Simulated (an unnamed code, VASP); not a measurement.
# Si3N4 (P6_3/m): VASP beside the unnamed code, part 2 of 3

Aim: how closely do two programs agree when they are given the same cell, functional and k mesh? Of the first pair: The cell is taken from a series of runs on this material, whose earlier steps may have relaxed, scaled, displaced or heated it; both programs get it as it stands.

VASP 6.6.1 and the unnamed code.

So far. Step 2 (VASP: single point, PBE, pair 1): The run ends at a pressure of -0.28 GPa, with forces up to 0.014 eV/Å.

## 3. The unnamed code: single point, PBE, pair 1

Level of this step: the unnamed code beside VASP: Kohn-Sham DFT, plane waves, PBE (unnamed code).

The unnamed code runs on its PAW jth soft_2 files.

The same cell, functional and mesh now go to the unnamed code.

Input file input.yaml:

```yaml
crystal:
  lattice:
    - [7.66392171, 0.0, 0.0]
    - [-3.83196086, 6.63715089, 0.0]
    - [0.0, 0.0, 2.92627257]
  atoms:
    - { symbol: Si, position: [0.2321208947766, 0.8259133999011, 0.7499760957427] }
    - { symbol: Si, position: [0.4058266583908, 0.2315892930945, 0.2501227784988] }
    - { symbol: Si, position: [0.8252827607416, 0.593200493107, 0.2500212208505] }
    - { symbol: Si, position: [0.1747172392584, 0.406799506893, 0.7499787791495] }
    - { symbol: Si, position: [0.5941733416092, 0.7684107069055, 0.7498772215012] }
    - { symbol: Si, position: [0.7678791052234, 0.1740866000989, 0.2500239042573] }
    - { symbol: "N", position: [0.3339526492131, 0.6672686616691, 0.7499746632452] }
    - { symbol: "N", position: [0.6660473507869, 0.3327313383309, 0.2500253367548] }
    - { symbol: "N", position: [0.9694079876439, 0.6690273814353, 0.7499820012459] }
    - { symbol: "N", position: [0.2992668516345, 0.97013659083, 0.2500867726987] }
    - { symbol: "N", position: [0.670381368793, 0.7002131984724, 0.2499761653955] }
    - { symbol: "N", position: [0.329618631207, 0.2997868015276, 0.7500238346045] }
    - { symbol: "N", position: [0.0305920123561, 0.3309726185647, 0.2500179987541] }
    - { symbol: "N", position: [0.7007331483655, 0.02986340917, 0.7499132273013] }
basis:
  ecutwfc: 600.0
  ecutrho_ratio: 6
  xc_grid: 2
  fft_grid_basis: typed
  precision: f64
kpoints:
  mp_grid: { grid: [1, 1, 3], shift: [0.25, 0.25, 0.25] }
  band_path: { path: [VBM, CBM], npoints: 1 }
hamiltonian:
  pseudopotentials: { kind: paw, source: jth }
scf:
  max_iter: 100
  self_checks: high
  occupations: { method: fixed }
output:
  forces: true
checkpoint:
  write: "../host.fjth.run"
  compress: false
  write_wavefunctions: true
  write_every: 100000
```

Run with:

```console
dft run input.yaml --threads 4 --pin off --max-ram 9420MiB --backend cpu --events-out ev --progress --plain --runs-dir out
```

Numbers of over 12 decimals in the logs are rounded to 6 here.

Output:

```text
Warning: basis.ecutwfc = 600 eV is below the records' recommended 1320 eV, and the density's cutoff is lower with it unless basis.ecutrho_ratio is high enough to keep the records' density cutoff: compare with a run at a higher cutoff
Warning: basis.ecutrho_ratio = 6 (ecutrho = 3600 eV) is below the records' recommended 5280 eV
Warning: <dir> the checks of this Si dataset prove no rule for summing its radial tables, as where they were carried onto another mesh than they were made on, and Gregory's rule is taken, under which a leading mesh point left out moves its sums only by what lay on the interval it spanned. That does not make them correct, and they differ from Quantum ESPRESSO's on this file; a re-export a fraction of a mesh step off can move them. hamiltonian.pseudopotentials.radial_quadrature: simpson_from_first_knot sums it by `pw.x`'s rule; on a PAW file no value gives `pw.x`'s numbers. What more to know: hamiltonian.pseudopotentials.radial_quadrature, in the input reference
Warning: <dir> the checks of this N dataset prove no rule for summing its radial tables, as where they were carried onto another mesh than they were made on, and Gregory's rule is taken, under which a leading mesh point left out moves its sums only by what lay on the interval it spanned. That does not make them correct, and they differ from Quantum ESPRESSO's on this file; a re-export a fraction of a mesh step off can move them. hamiltonian.pseudopotentials.radial_quadrature: simpson_from_first_knot sums it by `pw.x`'s rule; on a PAW file no value gives `pw.x`'s numbers. What more to know: hamiltonian.pseudopotentials.radial_quadrature, in the input reference
Engine: dft, aarch64-unknown-linux-gnu
Pseudopotentials: kind: paw
Pseudopotential: Si, paw, valence charge 4, recommended cutoff 390 eV (normal), Si.paw
Pseudopotential: N, paw, valence charge 5, recommended cutoff 1320 eV (normal), N.paw
Functional definition: PBE
  parameter kappa = 0.804
  parameter beta = 0.066725
  exchange = pbe_x(kappa = kappa, mu = beta*pi^2/3)
  correlation = pbe_c(beta = beta)
Crystal: 14 atoms, lattice volume = 148.850 Å³
Basis set: ecut = 600 eV, 4967 PW (Γ), exchange–correlation on 150×150×60 points (8 copies of the dense FFT grid, shifted against one another)
Bands: 46, of which v1, the nominal top of the filled ones, is band 32 counted from 1 (31 counted from 0)
Symmetry: 2 space group operations
Space group: P-1 (ITA 2), of the structure as read, at distance tolerance 5.3e-5 Å
k-points: 3
Non-local potential: Si, projectors of the file, l = 0: 2, l = 1: 2
Non-local potential: N, projectors of the file, l = 0: 2, l = 1: 2
PAW form: soft (Blöchl's): semilocal exchange-correlation on the pseudo side does not see the compensation charge
PAW one-centre angular grid: Si, 110 points (default); XC on 97 of its mesh's 825 points in the sphere
PAW one-centre angular grid: N, 110 points (default); XC on 64 Gauss nodes
Initial density: superposition of atomic densities (chi_scale 0.1, normalization cell, long waves kept (reshape's long-wave potential 0.01 eV rms))
Initial wavefunctions: pseudopotential atomic-orbital guess
Functional: x = pbe(κ = 0.804, μ = 0.219515), c = pbe(β = 0.066725)
SCF iter   1: F=—  HF=-6912.419526 eV  |F-HF|=—  |Δ(HF+E_count)|=         —  Δρ=1.57e-1  dr2=3.80e1  ethr=3.10e-3  ⟨swp⟩=5.7  Hψ=782  notcnv=0  defer=33
preconditioner: auto → Resta (q_TF=auto, 2.370 Å⁻¹)  ε∞=3.5  [insulator: Δε(μ)=7.042 eV  Ē_g=15.326 eV  n_scr=32 (ndim 8)  ℏωp=24.3 eV  f_vac=0.013  ε∞_Penn≈3.5]
SCF iter   2: F=—  HF=-6901.561267 eV  |F-HF|=—  |Δ(HF+E_count)|=    1.09e1  Δρ=4.67e-2  dr2=1.96e0  ethr=3.10e-3  ⟨swp⟩=4.7  Hψ=384  notcnv=0  defer=36
SCF iter   3: F=—  HF=-6901.340275 eV  |F-HF|=—  |Δ(HF+E_count)|=   2.21e-1  Δρ=2.38e-2  dr2=4.70e-1  ethr=3.06e-3  ⟨swp⟩=1.0  Hψ=149  notcnv=0  defer=33
SCF iter   4: F=—  HF=-6901.333665 eV  |F-HF|=—  |Δ(HF+E_count)|=   6.61e-3  Δρ=2.68e-3  dr2=1.16e-2  ethr=7.34e-4  ⟨swp⟩=2.0  Hψ=122  notcnv=0  defer=35
SCF iter   5: F=—  HF=-6901.338323 eV  |F-HF|=—  |Δ(HF+E_count)|=   4.66e-3  Δρ=1.75e-3  dr2=4.66e-3  ethr=1.82e-5  ⟨swp⟩=3.7  Hψ=251  notcnv=0  defer=36
SCF iter   6: F=—  HF=-6901.338796 eV  |F-HF|=—  |Δ(HF+E_count)|=   4.73e-4  Δρ=6.07e-4  dr2=5.13e-4  ethr=7.28e-6  ⟨swp⟩=2.0  Hψ=219  notcnv=0  defer=36
SCF iter   7: F=—  HF=-6901.338899 eV  |F-HF|=—  |Δ(HF+E_count)|=   1.03e-4  Δρ=1.10e-4  dr2=2.36e-5  ethr=8.02e-7  ⟨swp⟩=4.0  Hψ=279  notcnv=0  defer=36
SCF iter   8: F=—  HF=-6901.336744 eV  |F-HF|=—  |Δ(HF+E_count)|=   2.16e-3  Δρ=4.30e-5  dr2=2.71e-6  ethr=3.68e-8  ⟨swp⟩=5.0  Hψ=390  notcnv=0  defer=35
SCF iter   9: F=—  HF=-6901.336744 eV  |F-HF|=—  |Δ(HF+E_count)|=   4.86e-7  Δρ=2.30e-5  dr2=7.32e-7  ethr=4.23e-9  ⟨swp⟩=4.0  Hψ=334  notcnv=0  defer=35
SCF iter  10: F=-6901.336744 eV  HF=-6901.336744 eV  |F-HF|=7.58e-9  |Δ(HF+E_count)|=   3.12e-9  Δρ=3.87e-6  dr2=2.13e-8  ethr=1.56e-10  ⟨swp⟩=23.0  Hψ=1483  notcnv=0
SCF 1 converged in 10 iterations: F = -6901.336744 eV  dr2 = 2.13e-8
  greatest PAW one-centre occupation: 0.423 electrons in one spin orbital (limit 2), on the N atom at site 12 (counted from 0), in its partial waves of l = 0
NSCF: frozen V_eff on 112 k-points
NSCF: frozen V_eff on 112 k-points
[...]
SCF converged after 10 iterations
Free energy (F): -6901.336744 eV
Harris-Foulkes:  -6901.336744 eV  (|F-HF|=7.58e-9)
Internal energy: -6901.336744 eV  (E = F + TS)
E sigma→0 (E₀):  -6901.336744 eV
Fermi energy:    7.649856 eV
--- Per-component energies (eV) ---
  E_band       = 50.444387
  E_kinetic    = 1606.388077
  E_local      = -2337.493226  (includes V_loc(G=0)·N_el)
  E_nonlocal   = 416.879114
  E_hartree    = 725.200720
  E_xc         = -999.765823
  E_vxc        = -1000.970428  (∫ρ·V_xc dr)
  E_paw        = -3925.465059  (= ΣΔE_a)
  E_vpaw       = -84.758978  (= ΣTr[D̂ρ^β])
  E_aug_tail   = 0.000707  (compensation charges beyond the density's cutoff)
  E_ewald      = -2387.081254
  E_smearing   = -0.000000  (= −TS)
  E_closure    = 0.000000  (closes the sum)
  Σ components = -6901.336744   (vs F -6901.336744, Δ=0.00e0)
--- Forces (eV/Å), atoms counted from 1 ---
  atom   1  Si     0.01327607    -0.00282065    -0.00177345
  atom   2  Si     0.00622595    -0.00321066     0.00133669
  atom   3  Si     0.00165050     0.00839479     0.00017260
  atom   4  Si    -0.00165050    -0.00839479    -0.00017260
  atom   5  Si    -0.00622595     0.00321066    -0.00133669
  atom   6  Si    -0.01327607     0.00282065     0.00177345
  atom   7  N     -0.00217854     0.00518191     0.00074450
  atom   8  N      0.00217854    -0.00518191    -0.00074450
  atom   9  N     -0.02246079    -0.00883167    -0.00007531
  atom  10  N     -0.00850442    -0.01135463     0.00078348
  atom  11  N     -0.00636325     0.00898943     0.00143640
  atom  12  N      0.00636325    -0.00898943    -0.00143640
  atom  13  N      0.02246079     0.00883167     0.00007531
  atom  14  N      0.00850442     0.01135463    -0.00078348
  max |Σ_I F_I| component: 3.47e-18 eV/Å
--- Band table (eV) ---
  k-point 0: bands = [... 28 lower, 6.7122, 7.1340, 7.5235, 7.6499, 13.0050, 13.1649, 13.1883, 13.6248, ... 10 higher]
  k-point 1: bands = [... 28 lower, 6.4885, 6.7151, 6.8843, 7.1679, 12.8150, 13.0866, 13.5188, 13.7730, ... 10 higher]
  k-point 2: bands = [... 28 lower, 6.5267, 6.7706, 6.9956, 7.4487, 13.2959, 13.4611, 13.8996, 14.3640, ... 10 higher]
```

Wall time 90 s (4 threads of Arm Neoverse V1, shared host); peak memory 0.91 GiB.

## 4. Side by side

Known differences besides the potentials themselves: fixed occupations in the unnamed code, narrow Gaussian smearing in VASP; the cutoff is 600 eV in the unnamed code and 520 eV in VASP; the unnamed code's log warns that its cutoff lies below the recommended one. Total energies have different zeros and are not compared.

Compared:

| quantity | unnamed code | VASP | difference |
| --- | --- | --- | --- |
| gap on the k mesh (eV) | 5.165 | 5.167 | -0.002 |

The largest component of a force difference here is 14 meV/Å. A gap on the mesh is an upper bound, since the band edges may lie between its points.

## 5. VASP: single point, PBE, pair 2

A single point takes one fixed geometry, so differences don't come from the geometry; what else differs is listed under the comparison. This pair takes another cell of the material, with 42 atoms against 14 for the pair before.

Input file INCAR:

```
SYSTEM = Si3N4
PREC = Accurate
ENCUT = 520
EDIFF = 1E-06
NELM = 120
ISMEAR = -1
SIGMA = 0.01
LREAL = Auto
ALGO = Normal
GGA = PE
NBANDS = 128
LORBIT = 11
LWAVE = .FALSE.
LCHARG = .FALSE.
ISIF = 2
ISYM = 2
LASPH = .TRUE.
GGA_COMPAT = .FALSE.
EFERMI = MIDGAP
NCORE = 2
```

Input file POSCAR:

```
Si3N4
1.0
    7.6639217114      0.0000000000      0.0000000000
   -3.8319608557      6.6371508947      0.0000000000
    0.0000000000      0.0000000000      8.7788177005
Si N
18 24
Direct
    0.2310829752      0.8249730172      0.2500000000
    0.4061099580      0.2310829752      0.0833333333
    0.8249730172      0.5938900420      0.0833333333
    0.1750269828      0.4061099580      0.2500000000
    0.5938900420      0.7689170248      0.2500000000
    0.7689170248      0.1750269828      0.0833333333
    0.2310829752      0.8249730172      0.5833333333
    0.4061099580      0.2310829752      0.4166666667
    0.8249730172      0.5938900420      0.4166666667
    0.1750269828      0.4061099580      0.5833333333
    0.5938900420      0.7689170248      0.5833333333
    0.7689170248      0.1750269828      0.4166666667
    0.2310829752      0.8249730172      0.9166666667
    0.4061099580      0.2310829752      0.7500000000
    0.8249730172      0.5938900420      0.7500000000
    0.1750269828      0.4061099580      0.9166666667
    0.5938900420      0.7689170248      0.9166666667
    0.7689170248      0.1750269828      0.7500000000
    0.3333333333      0.6666666667      0.2500000000
    0.6666666667      0.3333333333      0.0833333333
    0.9691646987      0.6699923009      0.2500000000
    0.2991723978      0.9691646987      0.0833333333
    0.6699923009      0.7008276022      0.0833333333
    0.3300076991      0.2991723978      0.2500000000
    0.0308353013      0.3300076991      0.0833333333
    0.7008276022      0.0308353013      0.2500000000
    0.3333333333      0.6666666667      0.5833333333
    0.6666666667      0.3333333333      0.4166666667
    0.9691646987      0.6699923009      0.5833333333
    0.2991723978      0.9691646987      0.4166666667
    0.6699923009      0.7008276022      0.4166666667
    0.3300076991      0.2991723978      0.5833333333
    0.0308353013      0.3300076991      0.4166666667
    0.7008276022      0.0308353013      0.5833333333
    0.3333333333      0.6666666667      0.9166666667
    0.6666666667      0.3333333333      0.7500000000
    0.9691646987      0.6699923009      0.9166666667
    0.2991723978      0.9691646987      0.7500000000
    0.6699923009      0.7008276022      0.7500000000
    0.3300076991      0.2991723978      0.9166666667
    0.0308353013      0.3300076991      0.7500000000
    0.7008276022      0.0308353013      0.9166666667
```

Input file KPOINTS:

```
Points of the shifted mesh
1
Reciprocal
 0.2500000000  0.2500000000  0.2500000000 1
```

Potentials, in the order of the species: Si and N (PBE family, release 64).

Run with:

```console
mpirun -np 8 vasp_std
```

Output:

```text
[banner, memory and clock lines left out]
running    8 mpi-ranks, on    1 nodes
[...]
LDA part: xc-table for (Slater+PW92), standard interpolation
 POSCAR, INCAR and KPOINTS ok, starting setup
[...]
entering main loop
       N       E                     dE             d eps       ncg     rms          rms(c)
DAV:   1     0.927478343407E+03    0.92748E+03   -0.95306E+04   256   0.139E+03
DAV:   2    -0.305638222535E+03   -0.12331E+04   -0.11896E+04   312   0.297E+02
DAV:   3    -0.391048450835E+03   -0.85410E+02   -0.84754E+02   312   0.816E+01
DAV:   4    -0.392882542442E+03   -0.18341E+01   -0.18243E+01   312   0.123E+01
[...]
DAV:  14    -0.343858063464E+03   -0.74028E-05   -0.68115E-06   312   0.646E-03    0.417E-03
DAV:  15    -0.343858065286E+03   -0.18220E-05   -0.37290E-06   248   0.494E-03    0.214E-03
DAV:  16    -0.343858065118E+03    0.16794E-06   -0.25749E-07   200   0.181E-03
   1 F= -.34385807E+03 E0= -.34385807E+03  d E =0.000000E+00
```

From OUTCAR (step 5):

```text
  Total        0.2758849      0.2758849     -2.0687422     -0.0000001      0.0000000      0.0000000
  in kB        0.9898508      0.9898508     -7.4224652     -0.0000003      0.0000000      0.0000000
  external PRESSURE =      -1.8142545 kB  Pullay stress =       0.0000000 kB

 POSITION                                       TOTAL-FORCE (eV/Angst)
 -----------------------------------------------------------------------------------
     -1.39026      5.47547      2.19470         0.027363      0.004806      0.000000
      2.22689      1.53373      0.73157         0.009519      0.026100      0.000000
      4.04677      3.94174      0.73157         0.017843     -0.021294      0.000000
     -0.21480      2.69541      2.19470        -0.017843      0.021294      0.000000
      1.60507      5.10342      2.19470        -0.009519     -0.026100     -0.000000
      5.22222      1.16168      0.73157        -0.027363     -0.004806     -0.000000
     -1.39026      5.47547      5.12098         0.027363      0.004806     -0.000000
      2.22689      1.53373      3.65784         0.009519      0.026100      0.000000
      4.04677      3.94174      3.65784         0.017843     -0.021294      0.000000
     -0.21480      2.69541      5.12098        -0.017843      0.021294      0.000000
      1.60507      5.10342      5.12098        -0.009519     -0.026100     -0.000000
      5.22222      1.16168      3.65784        -0.027363     -0.004806      0.000000
     -1.39026      5.47547      8.04725         0.027363      0.004806     -0.000000
      2.22689      1.53373      6.58411         0.009519      0.026100     -0.000000
[...]
-----------------------------------------------------------------------------------
    total drift:                                0.000000      0.000000      0.000001

  FREE ENERGIE OF THE ION-ELECTRON SYSTEM (eV)
  ---------------------------------------------------
  free  energy   TOTEN  =      -343.8580651184 eV

  energy  without entropy=     -343.8580651184  energy(sigma->0) =     -343.85806512

[... 3 further parts left out ...]
[key lines of the parts left out:]
E-fermi :   8.7247
```

The run ends at a pressure of -0.18 GPa, with forces up to 0.028 eV/Å.

## 6. The unnamed code: single point, PBE, pair 2

The same cell, functional, mesh and smearing now go to the unnamed code.

The cell is taken from a series of runs on this material, whose earlier steps may have relaxed, scaled, displaced or heated it; both programs get it as it stands.

Input file input.yaml:

```yaml
crystal:
  lattice:
    - [7.6639217114, 0.0, 0.0]
    - [-3.8319608557, 6.6371508947, 0.0]
    - [0.0, 0.0, 8.7788177005]
  atoms:
    - { symbol: Si, position: [0.2310829752, 0.8249730172, 0.25] }
    - { symbol: Si, position: [0.406109958, 0.2310829752, 0.0833333333] }
    - { symbol: Si, position: [0.8249730172, 0.593890042, 0.0833333333] }
    - { symbol: Si, position: [0.1750269828, 0.406109958, 0.25] }
    - { symbol: Si, position: [0.593890042, 0.7689170248, 0.25] }
    - { symbol: Si, position: [0.7689170248, 0.1750269828, 0.0833333333] }
    - { symbol: "N", position: [0.3333333333, 0.6666666667, 0.25] }
    - { symbol: "N", position: [0.6666666667, 0.3333333333, 0.0833333333] }
    - { symbol: "N", position: [0.9691646987, 0.6699923009, 0.25] }
    - { symbol: "N", position: [0.2991723978, 0.9691646987, 0.0833333333] }
    - { symbol: "N", position: [0.6699923009, 0.7008276022, 0.0833333333] }
    - { symbol: "N", position: [0.3300076991, 0.2991723978, 0.25] }
    - { symbol: "N", position: [0.0308353013, 0.3300076991, 0.0833333333] }
    - { symbol: "N", position: [0.7008276022, 0.0308353013, 0.25] }
    - { symbol: Si, position: [0.2310829752, 0.8249730172, 0.5833333333] }
    - { symbol: Si, position: [0.406109958, 0.2310829752, 0.4166666667] }
    - { symbol: Si, position: [0.8249730172, 0.593890042, 0.4166666667] }
    - { symbol: Si, position: [0.1750269828, 0.406109958, 0.5833333333] }
    - { symbol: Si, position: [0.593890042, 0.7689170248, 0.5833333333] }
    - { symbol: Si, position: [0.7689170248, 0.1750269828, 0.4166666667] }
    - { symbol: "N", position: [0.3333333333, 0.6666666667, 0.5833333333] }
    - { symbol: "N", position: [0.6666666667, 0.3333333333, 0.4166666667] }
    - { symbol: "N", position: [0.9691646987, 0.6699923009, 0.5833333333] }
    - { symbol: "N", position: [0.2991723978, 0.9691646987, 0.4166666667] }
    - { symbol: "N", position: [0.6699923009, 0.7008276022, 0.4166666667] }
    - { symbol: "N", position: [0.3300076991, 0.2991723978, 0.5833333333] }
    - { symbol: "N", position: [0.0308353013, 0.3300076991, 0.4166666667] }
    - { symbol: "N", position: [0.7008276022, 0.0308353013, 0.5833333333] }
    - { symbol: Si, position: [0.2310829752, 0.8249730172, 0.9166666667] }
    - { symbol: Si, position: [0.406109958, 0.2310829752, 0.75] }
    - { symbol: Si, position: [0.8249730172, 0.593890042, 0.75] }
    - { symbol: Si, position: [0.1750269828, 0.406109958, 0.9166666667] }
    - { symbol: Si, position: [0.593890042, 0.7689170248, 0.9166666667] }
    - { symbol: Si, position: [0.7689170248, 0.1750269828, 0.75] }
    - { symbol: "N", position: [0.3333333333, 0.6666666667, 0.9166666667] }
    - { symbol: "N", position: [0.6666666667, 0.3333333333, 0.75] }
    - { symbol: "N", position: [0.9691646987, 0.6699923009, 0.9166666667] }
    - { symbol: "N", position: [0.2991723978, 0.9691646987, 0.75] }
    - { symbol: "N", position: [0.6699923009, 0.7008276022, 0.75] }
    - { symbol: "N", position: [0.3300076991, 0.2991723978, 0.9166666667] }
    - { symbol: "N", position: [0.0308353013, 0.3300076991, 0.75] }
    - { symbol: "N", position: [0.7008276022, 0.0308353013, 0.9166666667] }
basis:
  ecutwfc: 420
  xc_grid: 2
hamiltonian:
  xc: pbe
kpoints:
  mp_grid: { grid: [1, 1, 1], shift: [0.25, 0.25, 0.25] }
scf:
  occupations: { method: fermi_dirac, width: 0.01 }
  max_iter: 100
  lower_state_search: "off"
checkpoint:
  write: "../pristine.sampling_quarter.run"
  compress: false
  write_wavefunctions: false
  write_every: 100000
```

Run with:

```console
dft run input.yaml --threads 4 --pin off --max-ram 9420MiB --backend cpu --events-out ev --progress --plain --runs-dir out
```

Output:

```text
[...]
Crystal: 42 atoms, lattice volume = 446.549 Å³
Basis set: ecut = 420 eV, 8723 PW (Γ), exchange–correlation on 108×108×120 points (8 copies of the dense FFT grid, shifted against one another)
Bands: 138, of which v1, the nominal top of the filled ones, is band 96 counted from 1 (95 counted from 0)
Symmetry: 6 space group operations
k-points: 1
[...]
SCF iter   7: F=-20705.641429 eV  HF=-20705.641429 eV  |F-HF|=7.00e-8  |Δ(HF+E_count)|=   5.60e-8  Δρ=3.25e-6  dr2=4.73e-8  ethr=5.21e-11  ⟨swp⟩=1.0  Hψ=313  notcnv=0
SCF 1 converged in 7 iterations: F = -20705.641429 eV  dr2 = 4.73e-8
[...]
SCF converged after 7 iterations
Free energy (F): -20705.641429 eV
[...]
Internal energy: -20705.641429 eV  (E = F + TS)
E sigma→0 (E₀):  -20705.641429 eV
Fermi energy:    10.212931 eV
[...]
```

Elapsed: 1.9 s, on 4 threads of Arm Neoverse V1, shared host; peak memory 0.69 GiB.

## 7. Differences

What differs besides the data sets and the points named for the pairs above, as far as they apply: the cutoff is 420 eV in the unnamed code and 520 eV in VASP (PREC = Accurate, projectors in real space). Total energies have different zeros and are not compared.

Compared:

| quantity | unnamed code | VASP | difference |
| --- | --- | --- | --- |
| gap on the k mesh (eV) | 5.160 | 5.156 | +0.004 |

A gap on the mesh is an upper bound, since the band edges may lie between its points.

(Part 2 of 3 ends here.)

[Lines on the potential files, build, host, timing and source positions are cut from VASP's logs without a mark.]

[Logs are printed without paths, hosts, clocks, repeated set-up lines and the standing remarks that a program may print on its own settings, such as how far it seeks lower states.]

[Hosts, paths, dates, database ids (printed as entryN), source tags and the programs' standing remarks are cut or masked in the printed files.]

[VASP runs that did not converge can be left out without a line of their own.]
